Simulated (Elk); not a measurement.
An Elk run on CeTe with settings drawn from a wide range, so not all are converged; totals and levels move with the basis, and no second program has checked them. These are results of DFT, Wu-Cohen GGA, all-electron APW+lo, Dirac cores, scalar-relativistic bands in Elk 11.2.3 with local patches, not measurements. Elk's input is in atomic units.

Command: `OMP_NUM_THREADS=1 elk`

```
tasks
  0
  110
  115
  15
  10

xctype
  26

rgkmax
  9

gmaxvr
  12

lmaxapw
  8

lmaxo
  6

lmaxi
  3

nrmtscf
  2.5

nempty
  4

epspot
  1e-07

epsengy
  0.0001

maxscl
  60

swidth
  0.008

stype
  3

lradstp
  4

mixtype
  1

hmaxvr
  6

reducebf
  0.5

spinpol
  .true.

tforce
  .true.

spincore
  .true.

sppath
  './'

avec
  7.29611729389 0.00000000000 0.00000000000
  0.00000000000 7.29611729389 0.00000000000
  0.00000000000 0.00000000000 7.29611729389

atoms
  2
  'Ce.in'
  1
  0.000000000000 0.000000000000 0.000000000000   0.000 0.000 -0.500
  'Te.in'
  1
  0.500000000000 0.500000000000 0.500000000000   0.000 0.000 0.000

ngridk
  6 6 6

wplot
  120 100 1
  -0.55 0.3
```

Muffin-tin radii in the species files: Ce 2.24, Te 2.08 bohr.

Structure from Materials Project entry mp-1008752 (possibly hypothetical), not relaxed further.

What does the run give?

It refused before any iteration.
```
Error(init0): requested spin-polarised run with spin-unpolarised
 exchange-correlation functional
```

Run time: the Elk run behind this (2 atoms in its input) lasted 0.01 s of wall time on one thread (processor not recorded).
